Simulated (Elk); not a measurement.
## K2Se under changes of volume

One of the cells (37.690 Å³/atom); the others are scaled copies at fixed shape and fractional positions:

```
CELL_PARAMETERS angstrom
0.00000 3.83800 3.83800
3.83800 0.00000 3.83800
3.83800 3.83800 0.00000
ATOMIC_POSITIONS crystal
Se 0.00000 0.00000 0.00000
K 0.75000 0.75000 0.75000
K 0.25000 0.25000 0.25000
```

- Program: Elk 11.2.3 (patched build)
- Functional: PBEsol
- Potentials or basis: APW+lo converged
- rgkmax: 10
- k mesh: 6 × 6 × 6
- Occupations: fermi-dirac, width 0.05 eV
- Spin: no spin polarisation

```tsv
volume (Å³/atom)	energy over the lowest point (meV/atom)	gap on the mesh (eV)
35.428	2.66	2.19
36.182	0.42	2.14
36.936	0.00	2.10
37.690	1.22	2.06
38.444	3.90	2.02
39.197	?	?
39.951	13.04	1.94
```

Question: What does the run at 39.197 Å³/atom give?

Answer: Energy over the lowest point 7.87 meV/atom; gap on the mesh 1.98 eV.

Worked out: A Birch-Murnaghan fit of order 3 (a polynomial in V^(-2/3)) to the other rows has its minimum at 36.74 Å³/atom with B0 = V·E''(V) = 17.4 GPa and B' = 4.4. It gives 7.88 meV/atom at 39.197 Å³/atom, against the run's 7.87. A straight line through the other rows of the gap, of slope -2.06 eV per unit of ln V, gives 1.98 eV, against the run's 1.98.

Energies are extrapolated to zero smearing.

A mesh can miss the band edges. Spin-orbit coupling on Se is left out.

Cost: 7 timed runs behind this (PBEsol equation of state; inputs of 3 atoms) needed 28 to 31 s of wall time each (median 30 s), on 8 threads of Intel Xeon 6975P-C (Granite Rapids). Launch command: `OMP_NUM_THREADS=8 elk`. The hosts were shared with other jobs.
